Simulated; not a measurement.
# Energy landscape near a SnS structure

Method: DFT PBE, scalar-relativistic, plane waves, PAW.

Plane waves to 420 eV, a k mesh through Γ of 10×10×10 on the computed 2-atom cell and Gaussian smearing (0.05 eV); no spin polarisation.

Reference cell:

```
CELL_PARAMETERS angstrom
0.00000 3.26514 3.26514
3.26514 0.00000 3.26514
3.26514 3.26514 0.00000
ATOMIC_POSITIONS crystal
Sn 0.00000 0.00000 0.00000
S 0.75000 0.75000 0.75000
```

Each variant moves atoms of this cell by the vectors given, if any (Å), and then applies a symmetric strain (tensor components, Cartesian axes). The reference cell isn't relaxed at this level. Energies are per atom at zero smearing, counted from the lowest variant. Pressure is positive in compression.

1. strain (xx yy zz yz xz xy, %) 4.02 4.02 -4.98 -1.85 -1.85 3.92; moves: Sn1 (-0.021, -0.021, 0.052); S2 (0.021, 0.021, -0.052)
2. strain (xx yy zz yz xz xy, %) -1.94 -7.74 -1.94 0.06 6.00 -0.06; moves: Sn1 (0.049, -0.071, -0.049); S2 (-0.049, 0.071, 0.049)
3. strain (xx yy zz yz xz xy, %) 1.75 1.75 1.75 0.00 0.00 0.00
4. strain (xx yy zz yz xz xy, %) 4.57 4.57 4.57 0.00 0.00 0.00
5. strain (xx yy zz yz xz xy, %) -1.12 -1.12 -1.12 0.00 0.00 0.00

```csv
result,ΔE (meV/atom),P (GPa),largest force (eV/Å),gap on mesh (eV)
A,32.0,4.59,0.51,0
B,0.0,1.21,0.00,0.12
C,60.6,-3.67,0.00,0.60
D,6.6,-1.71,0.00,0.39
E,12.7,-0.51,0.40,0.14
```

Question: Which variant gave which result?

Answer: A is 2, B is 5, C is 4, D is 3, E is 1. The pressure falls as the cell grows: from the smallest volume to the largest the variants are 2, 5, 1, 3, 4.

This zinc-blende form isn't the usual stable structure of the compound.

Cost: 5 timed runs behind this (PBE single point; inputs of 2 atoms) needed 21 to 99 s of wall time each (median 30 s), on one thread (processor not recorded). Launch command: `dft run input.yaml --threads 1 --pin off --max-ram 1331MiB --backend cpu --events-out ev --progress --plain --runs-dir out`. The program was a development build.
